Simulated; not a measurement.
## GaAgS$_{2}$: reading a single point

```yaml
crystal:
  lattice:
    - [4.00461, 3.99613, 0.00000]
    - [4.00461, -3.99613, 0.00000]
    - [3.85537, 0.00000, -4.86079]
  atoms:
    - { symbol: S, position: [0.99800, 0.68000, 0.77300] }
    - { symbol: S, position: [0.68000, 0.99800, 0.27300] }
    - { symbol: Ga, position: [0.61730, 0.37470, 0.98900] }
    - { symbol: Ga, position: [0.37470, 0.61730, 0.48900] }
    - { symbol: S, position: [0.51100, 0.27500, 0.71300] }
    - { symbol: S, position: [0.27500, 0.51100, 0.21300] }
    - { symbol: Ag, position: [0.09470, 0.90530, 0.00000] }
    - { symbol: Ag, position: [0.90530, 0.09470, 0.50000] }
```

The numbers come from plane-wave PAW DFT: r2SCAN, no spin polarisation, 500 eV, 5×5×5 Γ-centred k points, gaussian occupations (width 0.0316 eV). Nothing was relaxed.

Q: Which atom feels the largest force, and which way?

A: The largest is on S5 (and as large on other atoms): 0.95 eV/Å, components (0.62, 0.30, -0.65). It makes 129° with the line to a nearest neighbour, Ga4 at 2.20 Å.

Q: What does the stress say?

A: The pressure is 7.6 GPa (compression positive), so with the atoms held at these fractions the cell would first expand; the forces are large, so a full relaxation may end otherwise. The principal stresses 5.6, 8.3, 9.0 GPa differ, so its shape would change too.

Q: Is it stable against the elements?

A: -0.57 eV an atom against the elements' usual phases (free molecules for gases, crystals otherwise, with no correction for O₂ or N₂), so it is bound against them; other compounds may still compete. Relaxing would lower it.

Q: What do density and ELF say about some of the short contacts?

A: Ga–S at 2.20 Å: least valence density 0.66 e/Å³ and ELF 0.50 there. S–Ag at 2.43 Å: least valence density 0.49 e/Å³ and ELF 0.27 there. Both are smooth PAW fields, read partly inside the augmentation spheres.

Q: What is the band gap?

A: The gap is 1.92 eV, direct at the points sampled.

Q: What is the character of the valence top and the conduction bottom?

A: Within 0.7 eV of the edges, the states project mainly on S p (62 %) and Ag d (31 %) below the gap and on Ag s (28 %), S s (28 %) and Ga s (23 %) above it.

Q: Give the Bader charges.

A: Bader charges in e: Ga +1.34, Ag +0.43, S -0.88. In the mean Ga gives up most and S takes most.

Origin: a database entry at a rescaled volume.

Timing: the run behind this (8 atoms in its input) took 2 min of wall time on one thread (processor not recorded). The program was a development build.
